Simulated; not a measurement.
Runs of the program on MgSe. The structure is cubic, space group Fm-3m (No. 225). The conventional cell has a = 5.451 Å, b = 5.451 Å, c = 5.451 Å, α = 90.00°, β = 90.00°, γ = 90.00°. Around Se (site symmetry m-3m) lie 6 Mg at 2.73 Å. Around Mg (site symmetry m-3m) lie 6 Se at 2.73 Å.

```tsv
task	level	potentials or basis	k mesh	cutoff (eV)	basis error allowed	mesh quality	gap on the mesh (eV)	pressure (GPa)	V0 of scaled cells (Å³/atom)	B0 (GPa)
equation of state	PBEsol	all-electron LAPW, scalar-relativistic	8 × 8 × 8	-	0.001 eV/atom	not flagged	-	-	20.23	65
band structure	LDA	all-electron LAPW, scalar-relativistic	8 × 8 × 8	192	0.001 eV/atom	not flagged	1.66	-2.1	-	-
equation of state	LDA	all-electron LAPW, scalar-relativistic	8 × 8 × 8	-	0.001 eV/atom	not flagged	-	-	19.60	69
single point	HSE06	all-electron PAW datasets made for the crystal	4 × 4 × 4	200	-	coarse	2.67	0.9	-	-
band structure	r2SCAN	all-electron LAPW, scalar-relativistic	8 × 8 × 8	192	0.001 eV/atom	not flagged	2.50	0.8	-	-
single point	PBE0	all-electron PAW datasets made for the crystal	6 × 6 × 6	200	-	not flagged	(b)	0.6	-	-
single point	HSE06	all-electron PAW datasets made for the crystal	6 × 6 × 6	200	-	not flagged	2.67	0.5	-	-
single point	PBE	all-electron PAW datasets made for the crystal	4 × 4 × 4	160	-	coarse	1.79	2.4	-	-
single point	PBE	all-electron PAW datasets made for the crystal	6 × 6 × 6	160	-	not flagged	1.82	2.1	-	-
single point	PBE0	all-electron PAW datasets made for the crystal	4 × 4 × 4	200	-	coarse	3.38	0.9	-	-
equation of state	r2SCAN	all-electron LAPW, scalar-relativistic	8 × 8 × 8	-	0.001 eV/atom	not flagged	-	-	20.48	(a)
band structure	PBEsol	all-electron LAPW, scalar-relativistic	8 × 8 × 8	192	0.001 eV/atom	not flagged	1.77	-0.1	-	-
```

Alike in all rows: no spin polarisation; cell as given; smearing fermi-dirac 0.05 eV.

Question: Fill in the values left out.

Answer: (a) 66; (b) 3.37.

Caveats: some runs use coarse meshes.

A k mesh can miss the band edges, and the runs leave out spin-orbit coupling on Se.

The runs don't all hold the same shells in valence.

Run times: 12 timed runs behind this (inputs of 2 atoms) took 0.93 to 66 s of wall time each (median 5.7 s), on one thread of AMD EPYC 7R43 (Zen 3) or AMD EPYC 9R45 (Zen 5). For example: PBE single point (2 runs), 0.93 to 2.7 s each; LDA band structure, 2.1 s; r2SCAN band structure, 2.7 s; PBEsol equation of state, 11 s; r2SCAN equation of state, 15 s; HSE06 single point (2 runs), 5.8 to 66 s each. The times give a sense of scale, and aren't a controlled comparison. The hosts were shared with other jobs. The program was a development build.
